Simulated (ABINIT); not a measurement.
# ScF3 (Pm-3m) in ABINIT: further runs, part 2 of 2

ABINIT 10.8.3 (patched build). The steps go on from the part before.

### 3 Single point, LDA (cell relaxed)

Input file run.abi:

```
pp_dirpath "./"
pseudos "Sc.upf, F.upf"

acell 3*1.0 Angstrom
rprim
     3.9701786500     0.0000000000     0.0000000000
     0.0000000000     3.9701786500     0.0000000000
     0.0000000000     0.0000000000     3.9701786500
ntypat 2
znucl 21 9
natom 4
typat 1 2 2 2
xcart
     0.0000000000     0.0000000000     0.0000000000
     0.0000000000     0.0000000000     3.7512751572
     0.0000000000     3.7512751572     0.0000000000
     3.7512751572     0.0000000000     0.0000000000
chkprim 0
chksymtnons 0
tolsym 1.0e-6

ecut 36.0

kptopt 1
ngkpt 5 5 5
nshiftk 1
shiftk 0.0 0.0 0.0

ixc 7

nband 20
occopt 3
tsmear 0.05 eV

nstep 100
tolvrs 1.0e-10

iomode 3
prtwf 0
prtden 0
prteig 0
prtebands 0
enunit 1
prtvol 2
```

Potentials or basis: PseudoDojo NC SR LDA v0.4.1 standard.

Run with:

```sh
$ abinit run.abi > log 2>&1
```

The run converged. Its results:

| Property | Result |
| --- | --- |
| Free energy | -3331.2644 eV |
| Band gap on the k mesh | 6.46 eV, indirect (least direct gap 6.95 eV) |
| Valence electrons inside the program's atomic spheres | Sc 8.36; F 7.09 |

Levels at points of the mesh, in eV from the valence-band top:
```csv
k point,band 12,band 13,band 14,band 15,band 16,band 17,band 18,band 19,band 20
"(0.00, 0.00, 0.00)",-0.55,-0.55,-0.49,-0.49,-0.49,6.46,6.46,6.46,7.80
```

Caveat: the cutoff is too short for stress, so the log's stress isn't used; an odd mesh through Γ misses points on the zone boundary, where band edges often lie.

### 4 Single point, PBEsol

Input file run.abi:

```
# Pseudopotentials
pp_dirpath "./"
pseudos "Sc.upf, F.upf"

# Structure
acell 4.01245 4.01245 4.01245 Angstrom
rprim
     1.0000000000     0.0000000000     0.0000000000
     0.0000000000     1.0000000000     0.0000000000
     0.0000000000     0.0000000000     1.0000000000
ntypat 2
znucl 21 9
natom 4
typat 1 2 2 2
xred
     0.0000000000     0.0000000000     0.0000000000
     0.0000000000     0.0000000000     0.5000000000
     0.0000000000     0.5000000000     0.0000000000
     0.5000000000     0.0000000000     0.0000000000

# Plane-wave basis
ecut 36.0

# k points
kptopt 1
ngkpt 5 5 5
nshiftk 1
shiftk 0.0 0.0 0.0

# Exchange and correlation
ixc -116133

# Bands and occupations
nband 20
occopt 3
tsmear 0.05 eV

# SCF cycle
nstep 100
tolvrs 1.0e-10

# Output
iomode 3
prtwf 0
prtden 0
prteig 0
prtebands 0
enunit 1
prtvol 2
```

Potentials or basis: PseudoDojo NC SR PBEsol v0.4.1 standard.

Run with:

```sh
$ abinit run.abi > log 2>&1
```

It converged, with:

- Free energy: -3328.7885 eV
- Pressure: -0.9 GPa
- Band gap on the k mesh: 6.37 eV, indirect (least direct gap 6.86 eV)
- Valence electrons inside the program's atomic spheres: Sc 8.35; F 7.09

Levels at points of the mesh, in eV from the valence-band top:
```
           k point  band 12  band 13  band 14  band 15  band 16  band 17  band 18  band 19  band 20
(0.00, 0.00, 0.00)    -0.52    -0.52    -0.48    -0.48    -0.48     6.37     6.37     6.37     8.06
```

Caveat: an odd mesh through Γ misses points on the zone boundary, where band edges often lie.

### 5 Single point, PBE

Input file run.abi:

```
# Pseudopotentials
pp_dirpath "./"
pseudos "Sc.upf, F.upf"

# Structure
acell 3*1.0 Angstrom
rprim
     4.0124500000     0.0000000000     0.0000000000
     0.0000000000     4.0124500000     0.0000000000
     0.0000000000     0.0000000000     4.0124500000
ntypat 2
znucl 21 9
natom 4
typat 1 2 2 2
xcart
     0.0000000000     0.0000000000     0.0000000000
     0.0000000000     0.0000000000     2.0062250000
     0.0000000000     2.0062250000     0.0000000000
     2.0062250000     0.0000000000     0.0000000000 Angstrom

# Plane-wave basis
ecut 1142.878222 eV

# k points
kptopt 1
ngkpt 5 5 5
nshiftk 1
shiftk 0.0 0.0 0.0

# Exchange and correlation
ixc 11

# Bands and occupations
nband 20
occopt 3
tsmear 0.00183747

# SCF cycle
nstep 100
tolvrs 1.0e-10

# Output
iomode 3
prtwf 0
prtden 0
prteig 0
prtebands 0
```

Potentials or basis: PseudoDojo NC SR PBE v0.4.1 standard.

Run with:

```sh
$ abinit run.abi > log 2>&1
```

run.abo:

```text
.Version 10.8.3 of ABINIT
 Symmetries : space group Pm -3 m (#221); Bravais cP (primitive cubic)
================================================================================
 Values of the parameters that define the memory need of the present run
     intxc =       0    ionmov =       0      iscf =       7    lmnmax =       6
     lnmax =       6     mgfft =      48  mpssoang =       3    mqgrid =    3001
     natom =       4  nloc_mem =       1    nspden =       1   nspinor =       1
    nsppol =       1      nsym =      48    n1xccc =    2501    ntypat =       2
    occopt =       3   xclevel =       2
       mpw =        5697          nfft =      110592          nkpt =          10
================================================================================
================================================================================

--------------------------------------------------------------------------------
------------- Echo of variables that govern the present computation ------------
--------------------------------------------------------------------------------
 -outvars: echo values of preprocessed input variables --------
            acell      1.8897261259E+00  1.8897261259E+00  1.8897261259E+00 Bohr
              amu      4.49559100E+01  1.89984032E+01
             ecut      4.20000000E+01 Hartree
              ixc          11
         kptrlatt        5    0    0      0    5    0      0    0    5
          kptrlen      3.79121580E+01
            natom           4
            nband          20
            ngfft          48      48      48
             nkpt          10
            nstep         100
[... 199 lines left out ...]
total_energy_eV     : -3.33853040582033E+03
band_energy         : -1.63543934131149E+01
...

 Cartesian components of stress tensor (hartree/bohr^3)
  sigma(1 1)= -1.15524160E-04  sigma(3 2)=  0.00000000E+00
  sigma(2 2)= -1.15524160E-04  sigma(3 1)=  0.00000000E+00
  sigma(3 3)= -1.15524160E-04  sigma(2 1)=  0.00000000E+00

-Cartesian components of stress tensor (GPa)         [Pressure=  3.3988E+00 GPa]
- sigma(1 1)= -3.39883814E+00  sigma(3 2)=  0.00000000E+00
- sigma(2 2)= -3.39883814E+00  sigma(3 1)=  0.00000000E+00
- sigma(3 3)= -3.39883814E+00  sigma(2 1)=  0.00000000E+00

== END DATASET(S) ==============================================================
================================================================================

 -outvars: echo values of variables after computation  --------
            acell      1.8897261259E+00  1.8897261259E+00  1.8897261259E+00 Bohr
           etotal     -1.2268872948E+02
            fcart     -0.0000000000E+00 -0.0000000000E+00 -0.0000000000E+00
                      -0.0000000000E+00 -0.0000000000E+00 -0.0000000000E+00
                      -0.0000000000E+00 -0.0000000000E+00 -0.0000000000E+00
                      -0.0000000000E+00 -0.0000000000E+00 -0.0000000000E+00
            rprim      4.0124500000E+00  0.0000000000E+00  0.0000000000E+00
                       0.0000000000E+00  4.0124500000E+00  0.0000000000E+00
                       0.0000000000E+00  0.0000000000E+00  4.0124500000E+00
           strten     -1.1552416017E-04 -1.1552416017E-04 -1.1552416017E-04
                       0.0000000000E+00  0.0000000000E+00  0.0000000000E+00
           xangst      0.0000000000E+00  0.0000000000E+00  0.0000000000E+00
                       0.0000000000E+00  0.0000000000E+00  2.0062250000E+00
                       0.0000000000E+00  2.0062250000E+00  0.0000000000E+00
                       2.0062250000E+00  0.0000000000E+00  0.0000000000E+00
             xred      0.0000000000E+00  0.0000000000E+00  0.0000000000E+00
                       0.0000000000E+00  0.0000000000E+00  5.0000000000E-01
                       0.0000000000E+00  5.0000000000E-01  0.0000000000E+00
                       5.0000000000E-01  0.0000000000E+00  0.0000000000E+00
 Calculation completed.
```

Results:

```yaml
Free_energy: -3338.5304 eV
Pressure: 3.4 GPa
Band_gap_on_the_k_mesh: 6.42 eV, indirect (least direct gap 6.90 eV)
Valence_electrons_inside_the_program's_atomic_spheres: Sc 8.34; F 7.09
```

Levels at points of the mesh, in eV from the valence-band top:
```tsv
k point	band 14	band 15	band 16	band 17	band 18	band 19
(0.00, 0.00, 0.00)	-0.48	-0.48	-0.48	6.42	6.42	6.42
```

Caveat: an odd mesh through Γ misses points on the zone boundary, where band edges often lie.

### 6 Overview

```csv
task,level,potentials or basis,cell,cutoff (eV),cell freedom (optcell),optimiser (ionmov),cutoff smearing ecutsm (Ha),force stop (Ha/bohr),gap on the mesh (eV),pressure (GPa)
relaxation of cell and atoms,LDA,PseudoDojo NC SR LDA v0.4.1 standard,relaxed,980,2,22,0.5,2e-05,6.46,-
single point,LDA,PseudoDojo NC SR LDA v0.4.1 standard,cell relaxed,980,-,-,-,-,6.46,-
single point,PBEsol,PseudoDojo NC SR PBEsol v0.4.1 standard,as given,980,-,-,-,-,6.37,-0.9
single point,PBE,PseudoDojo NC SR PBE v0.4.1 standard,as given,1143,-,-,-,-,6.42,3.4
```

Alike in all rows: no spin polarisation; k mesh 5 × 5 × 5; smearing fermi-dirac 0.05 eV.

Caveats: an odd mesh through Γ misses points on the zone boundary, where band edges often lie.

Total energies depend on the potentials used, so only differences within one code and one set of settings carry meaning.
